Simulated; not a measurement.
## RbBiF4 — ⁸⁵Rb NMR of the central transition

Cell: a Materials Project structure (computed, not necessarily an observed phase), atoms as given.

Space group Fd-3m:1 (No. 227); a = 12.0719 Å.

```
site  Wyckoff  site symmetry       x       y       z
  Rb      16c           .-3m  0.3750  0.3750  0.1250
  Bi      16d           .-3m  0.1250  0.3750  0.8750
  F9      48f           2.mm  0.2500  0.2500  0.9626
 F16       8a           -43m  0.7500  0.7500  0.2500
 F21       8b           -43m  0.2500  0.2500  0.7500
```

One atom of each set is listed; the run and its k-mesh use a cell of 24 atoms with edges of 8.54, 8.54, 8.54 Å.

All values are calculated (DFT, r2SCAN, plane waves and PAW, scalar-relativistic, 500 eV cutoff, Γ-centred 4×4×4 k-points, Fermi–Dirac smearing 0.02 eV), not measured.

⁸⁵Rb has I = 5/2 and Q = 276.0 mb (Pyykkö 2018); at 35.2 T its Larmor frequency is ν₀ = 145.2 MHz. Only the quadrupole interaction is simulated: positions count from each site's isotropic chemical shift, and shift anisotropy, dipolar and J coupling are left out.

Problem. Simulate the second-order pattern (static powder, Gaussian broadening 40 kHz) of site Rb (8 F at 2.61–2.90 Å).

Solution. The calculation gives C_Q = -65.0 MHz and η = 0.00, so ν_Q = 9.75 MHz and the centre of gravity lies at -1203 ppm (-175 kHz).

offset (kHz), height and a bar:
```
   -632.9          2 
   -589.0         82 ########################
   -545.0        100 ##############################
   -501.0         63 ###################
   -457.1         51 ###############
   -413.1         44 #############
   -369.2         40 ############
   -325.2         38 ###########
   -281.2         36 ##########
   -237.3         35 ##########
   -193.3         33 ##########
   -149.3         33 ##########
   -105.4         32 #########
    -61.4         32 #########
    -17.4         31 #########
     26.5         26 #######
     70.5         27 ########
    114.5         29 ########
    158.4         31 #########
    202.4         36 ##########
    246.4         44 #############
    290.3         71 #####################
    334.3         58 #################
    378.2          2
```

An axis of threefold or higher order runs through Rb, so V_zz lies along it and η is zero.

Without spin–orbit coupling (the program notes it for Rb) the gradients can shift by some per cent, and by up to a factor of two, as the program warns.

Hardware: 1 thread of Arm Neoverse V1 (aarch64; 8 cores open to the job, memory cap 3.0 GiB, no GPU), a shared host with a load of 0.4 a core. Wall time 1.9 min, CPU time 1.9 min, peak memory 2 GiB.
